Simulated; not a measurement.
WSeS, a slab with vacuum:

```
W Se S
1.0
     3.24783    0.00000    0.00000
    -1.62392    2.81270    0.00000
     0.00000    0.00000   22.77338
W Se S
2 2 2
Direct
  0.33333 0.66667 0.45132
  0.00000 0.00000 0.15055
  0.00000 0.00000 0.37720
  0.00000 0.00000 0.52538
  0.33333 0.66667 0.21810
  0.33333 0.66667 0.08305
```

Base run:

| Item | Value |
| --- | --- |
| Program | unnamed code |
| Functional | PBEsol |
| Potentials or basis | all-electron LAPW, scalar-relativistic |
| Cutoff | 290 eV |
| Density cutoff | 1160 eV |
| Basis error allowed | 0.002 eV/atom |
| k mesh | 9 × 9 × 2 |
| Occupations | fermi-dirac, width 0.05 eV |
| Spin | no spin polarisation |

Its results: band gap on the k mesh 0.79 eV, direct; largest force 0.121 eV/Å.

Q: After a change of settings the same cell gave: band gap on the k mesh 1.59 eV, indirect (least direct gap 1.64 eV); largest force 0.126 eV/Å. Which change was it?
A. functional from PBEsol to LDA
B. basis error allowed from 0.002 eV/atom to 0.001 eV/atom
C. k mesh from 9 × 9 × 2 to 5 × 5 × 2; occupations from fermi-dirac, width 0.05 eV to fermi-dirac, width 0.03 eV

A: C.

Caveats: some runs use coarse meshes; spin-orbit coupling is left out, which moves the levels of the heavy elements.

Not every run made on this cell is shown here.

Timing: 5 timed runs behind this (inputs of 6 atoms) needed 20 s to 5.1 min of wall time each (median 3.1 min), on 4 threads of Arm Neoverse V1 or Intel Xeon 6975P-C (Granite Rapids). Of these: PBEsol single point (2 runs), 20 s to 2.3 min each; LDA band structure, 3.1 min; PBEsol band structure, 3.2 min. This isn't a like-for-like benchmark. The hosts were shared, so the times are rough. The program was a development build.
